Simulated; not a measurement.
**Energy ranking of ClF₅ structures**

These are results of DFT PBE, scalar-relativistic, plane waves, PAW, not measurements. Settings: cutoff 420 eV, Γ-centred meshes no coarser than 0.19 Å⁻¹ for metals and 0.3 Å⁻¹ for insulators (2π included), Gaussian smearing.

All energies are static (0 K, no zero-point motion). The comparison covers the computed candidates alone. The k mesh leaves about 4 meV/atom of noise in metals. Weakly bound directions are ill-defined at this level, which has no dispersion term (ClF5 Cmc2_1). Magnetic atoms first started from parallel or listed moments, and other orders weren't tried. A dash marks a run without spin. The functional can misorder magnetic and non-magnetic phases.

| # | started from | space group | atoms | V (Å³/atom) | ΔE (meV/atom) | gap on mesh (eV) | net m per atom / largest site m (μB) |
| --- | --- | --- | --- | --- | --- | --- | --- |
| 1 | database cell | Cmc2_1 (No. 36) | 12 | 19.0 | 0 | 3.44 | - |
| 2 | sites of a reported Be5Au cell | F-43m (No. 216) | 6 | 12.6 | 1287 | 0.00 | 1.00 / 1.50 |

The lowest structure: Space group Cmc2_1 (No. 36), orthorhombic, a = 7.421 Å, b = 7.974 Å, c = 7.692 Å. Cl is coordinated by 5 F at 1.63–1.73 Å; F on Wyckoff site b (4 atoms of the primitive cell) is coordinated by 1 Cl at 1.71 Å; F on Wyckoff site a (2 atoms of the primitive cell) has 1 Cl at 1.70 Å; F on Wyckoff site a (2 atoms of the primitive cell) has 1 Cl at 1.63 Å; F on Wyckoff site a (2 atoms of the primitive cell) has 1 Cl at 1.73 Å. Its energy against the elements is -0.631 eV/atom. Formation energies are uncorrected and refer to the lowest elemental structures computed at the same level (Cl₂, F₂ as molecules).

Space group Cmc2_1 (No. 36). a = 7.421 Å, b = 7.974 Å, c = 7.692 Å, α = 90.00°, β = 90.00°, γ = 90.00°
```
atom  site  symmetry       x       y       z
  Cl    4a       m..  0.5000  0.3214  0.3063
   F    8b         1  0.2302  0.8149  0.3155
   F    4a       m..  0.5000  0.1462  0.1795
   F    4a       m..  0.5000  0.1970  0.4745
   F    4a       m..  0.5000  0.4864  0.4527
```

The second: Space group F-43m (No. 216), cubic, a = 6.703 Å. Around Cl lie 16 F at 2.78–2.90 Å; F on Wyckoff site e (4 atoms of the primitive cell) has 6 F at 2.37 Å, 3 F at 2.78 Å and 3 Cl at 2.78 Å; around F on Wyckoff site d (1 atom of the primitive cell) lie 12 F at 2.78 Å and 4 Cl at 2.90 Å.

Cost: 6 of the runs behind this (inputs of 2 to 12 atoms) took 3.8 to 62 s of wall time each (median 22 s), on one thread of Arm Neoverse V1 or Intel Xeon at 2.7 GHz (where recorded). For example: PBE relaxation (2 runs, 2 atoms), 20 to 25 s each; PBE cell relaxation (2 runs, 6 to 12 atoms), 52 to 62 s each. Launch command of the longest: `dft run input.yaml --threads 1 --pin off --max-ram 2560MiB --backend cpu --events-out ev --progress --plain --runs-dir out`. Each time covers all that its run computed. Some hosts were shared, and the program was a development build.
